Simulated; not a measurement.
Ge: relaxation of cell and atoms with PBEsol

Ge:

```
CELL_PARAMETERS angstrom
-2.57449 2.57449 1.39741
2.57449 -2.57449 1.39741
2.57449 2.57449 -1.39741
ATOMIC_POSITIONS crystal
Ge 0.50000 0.50000 0.00000
Ge 0.25000 0.75000 0.50000
```

This isn't the form of Ge at room conditions, which is diamond.

```
Program               : unnamed code
Task                  : relaxation of cell and atoms
Functional            : PBEsol
Potentials or basis   : built-in PAW
Cutoff                : 420 eV (not typed: the program's choice for these potentials)
k mesh                : 11 × 11 × 11
Occupations           : fermi-dirac, width 0.05 eV
Spin                  : no spin polarisation
Target pressure       : 30 GPa
Target pressure (GPa) : 30
```

The relaxed volume is 14.66 Å³/atom and the relaxed cell is a = 3.611 Å, b = 3.611 Å, c = 3.611 Å, α = 97.31°, β = 97.31°, γ = 138.21°. The space group after relaxing (to 0.05 Å) is I4_1/amd (No. 141) and the energy change on relaxing (the enthalpy is what falls) is +280.1 meV/atom. The ionic steps are 6 and the pressure after relaxing is 30.0 GPa. The band gap on the k mesh is none (metal or under the smearing width).

The path:
```
step  energy change (eV)  largest force (eV/Å)  volume (Å³)
   1              0.0000                0.0000        37.05
   2              0.1836                0.0000        32.10
   3              0.7872                0.0000        28.24
   4              0.5322                0.0000        29.47
   5              0.5582                0.0000        29.32
   6              0.5602                0.0000        29.32
```

Final structure:
```
Ge
1.0
    -2.38577    2.38577    1.28795
     2.38577   -2.38577    1.28795
     2.38577    2.38577   -1.28795
Ge
2
Direct
  0.50000 0.50000 0.00000
  0.25000 0.75000 0.50000
```

Levels at points of the mesh, in eV from the Fermi level:
| k point | band 12 | band 13 | band 14 | band 15 | band 16 | band 17 |
| --- | --- | --- | --- | --- | --- | --- |
| (0.00, 0.00, 0.00) | -3.38 | -3.20 | -3.20 | 2.56 | 9.13 | 9.13 |

It took 11 s on 2 threads of Intel(R) Xeon(R) 6975P-C (Granite Rapids) (shared host), peak memory 0.4 GiB.

Caveat: the volume moved by over 15 %; the plane-wave basis is chosen anew once the cell has moved, so the energies of steps on either side of that aren't comparable; the PAW data sets come from PBE, with cores solved anew for the run's functional, which leaves a small shift of forces and pressure.
